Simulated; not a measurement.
**Defects and dopants in GdAlGe**

Calculated with a plane-wave PAW code (scalar-relativistic, PAW set soft_2), not measured. The host crystal, relaxed (Kohn–Sham gap 0.00 eV):

```
Al Gd Ge
1.0
     2.02062   -5.20543    0.00000
     2.02062    5.20543    0.00000
     0.00000    0.00000    5.75194
Al Gd Ge
2 2 2
Direct
  0.00000 0.00000 0.50000
  0.00000 0.00000 0.00000
  0.68937 0.31063 0.25000
  0.31063 0.68937 0.75000
  0.39463 0.60537 0.25000
  0.60537 0.39463 0.75000
```

Atoms are relaxed in small periodic supercells at the host's cell. Formation energies are those of the neutral defect, with atoms from and to the elements' standard states and no corrections; they are left out where an element with a U changes, an open 4f shell is known to end too high at times, atoms moved far or the cell holds a carrier in a band. Distances are those to the atoms of the nearest element, out to 1.25 times the shortest (mean and range); atoms of other elements can lie among them. They are left out where the atom moved off its site or the cell is too small to hold the shell. Moments under 0.05 μB aren't shown.

```
                            defect  method  host atoms  formation energy (eV)  nearest element, host → defect (Å)  notes
Ge on an Al site + Al on a Ge site  PBEsol          24                   1.04                                   –      b
                    H interstitial  PBEsol          24                  -0.15                                   –    b c
                        Al vacancy  PBEsol          24                   1.69                   4 Ge: 2.71 → 2.65      a
```

Notes: a, atoms kept the symmetry of the start, so a distorted state could lie lower; b, one start alone; c, one start site alone, and another structure may lie lower.

Among the PBEsol rows the formation energy rises in the order H interstitial (-0.15), Ge on an Al site + Al on a Ge site (1.04), Al vacancy (1.69).

Caveats: Gd without a U keeps its half-filled shell, but its 4f levels lie too near the Fermi level; open f or d shells may hold a state above the lowest; small cells.

Wall time of the runs, where recorded: PBEsol single point (3 runs, 24 atoms), 37 to 53 s each; PBEsol cell relaxation (3 runs, 6 atoms), 51 to 71 s each; PBEsol relaxation (3 runs, 23 to 25 atoms), 3.9 to 12 min each. They ran on 8 threads of Arm Neoverse V1 or Arm Neoverse V2. Launch command: `dft run input.yaml --threads 8 --pin off --max-ram 14336MiB --backend cpu --events-out ev --progress --plain --runs-dir out`. This isn't a like-for-like benchmark. The machines were shared, and the program was a development build.
